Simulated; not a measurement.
**MgSe: the effect of functional**

Crystal: MgSe.

```
Se Mg
1.0
     4.16441    0.00000    0.00000
    -2.08221    3.60649    0.00000
     0.00000    0.00000    6.72459
Se Mg
2 2
Direct
  0.33333 0.66667 0.37669
  0.66667 0.33333 0.87669
  0.33333 0.66667 0.99831
  0.66667 0.33333 0.49831
```

The cell comes from a database or a generator and needn't be the stable form of this composition.

The cell isn't the ideal one: volume scaled by 0.96.

Alike in all runs:

- Program: an electronic-structure code
- Task: single point
- Potentials or basis: all-electron LAPW, scalar-relativistic
- Basis error allowed: 0.002 eV/atom
- k mesh: 7 × 7 × 4
- Occupations: fermi-dirac, width 0.05 eV
- Spin: no spin polarisation

Task: One run gave: gap on the mesh 2.57 eV; pressure 0.1 GPa; largest force 0.01 eV/Å. Which functional did it use?
A. PBEsol
B. r2SCAN
C. LDA

Result: C.

```csv
functional,cutoff,gap on the mesh (eV),pressure (GPa),largest force (eV/Å)
LDA,213 eV (chosen from the basis error),2.57,0.1,0.01
PBEsol,212 eV (chosen from the basis error),2.69,1.8,0.02
r2SCAN,212 eV (chosen from the basis error),3.56,2.2,0.01
```

Wall time of the runs with 4 atoms in the input: LDA single point, 14 s; PBEsol single point, 14 s; r2SCAN single point, 16 s. They ran on 2 threads of Arm Neoverse V2. The times give a sense of scale, and aren't a controlled comparison. The hosts were shared, and the program was a development build.
